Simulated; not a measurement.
BaCrO4: Cr-53 NMR of the central transition

Cell: a computed structure from the Materials Project (it need not be an observed phase).

Space group Pnma (No. 62); a = 9.1531, b = 5.5365, c = 7.3643 Å.

| site | Wyckoff | site symmetry | x | y | z |
| --- | --- | --- | --- | --- | --- |
| Ba | 4c | .m. | 0.6839 | 0.2500 | 0.3451 |
| Cr | 4c | .m. | 0.0573 | 0.2500 | 0.6943 |
| O9 | 8d | 1 | 0.9183 | 0.5083 | 0.1774 |
| O17 | 4c | .m. | 0.3895 | 0.2500 | 0.8832 |
| O21 | 4c | .m. | 0.6804 | 0.2500 | 0.9676 |

One atom of each set is listed.

Computed with an electronic-structure code: DFT, r2SCAN, plane waves and PAW, scalar-relativistic, 500 eV cutoff, Γ-centred 3×4×3 k-points, Fermi–Dirac smearing 0.02 eV.

Cr-53 has I = 3/2 and Q = -150.0 mb (Pyykkö 2018); at 35.2 T its Larmor frequency is ν₀ = 84.9 MHz. Only the quadrupole interaction is simulated: positions count from each site's isotropic chemical shift, and J coupling is left out, as are shift anisotropy and dipolar coupling, which fast spinning averages.

(1) Give C_Q, η, the quadrupolar product P_Q = |C_Q|(1 + η²/3)^½, the second-order isotropic shift and the breadth of the pattern (fast magic-angle spinning) for each Cr site.

## Answers

(1) 

```csv
site,first shell,C_Q (MHz),η,P_Q (MHz),δ_QIS (ppm),breadth (kHz)
Cr,4 O at 1.64–1.65 Å,5.60,0.22,5.65,-111,21.3
```

δ_QIS = −(ν_Q²/30ν₀²)[I(I+1) − 3/4](1 + η²/3) × 10⁶ ppm with ν_Q = 3|C_Q|/[2I(2I−1)]; it falls as 1/B₀² in ppm, and the breadth as 1/B₀ in kHz.

The broadest static pattern spans 58 kHz. The table holds for spinning faster than that; slower spinning leaves sidebands.

The largest force is 0.4 eV/Å, so the atoms aren't at the calculated equilibrium and relaxing them would move these values.

The run took 57 s of wall time (57 s of CPU time) and 1.6 GiB at its peak, on 1 thread of Intel Xeon 6975P-C (Granite Rapids) (x86_64; 24 cores open to the job, memory cap 2.5 GiB, no GPU), a shared host with a load of 0.5 a core.
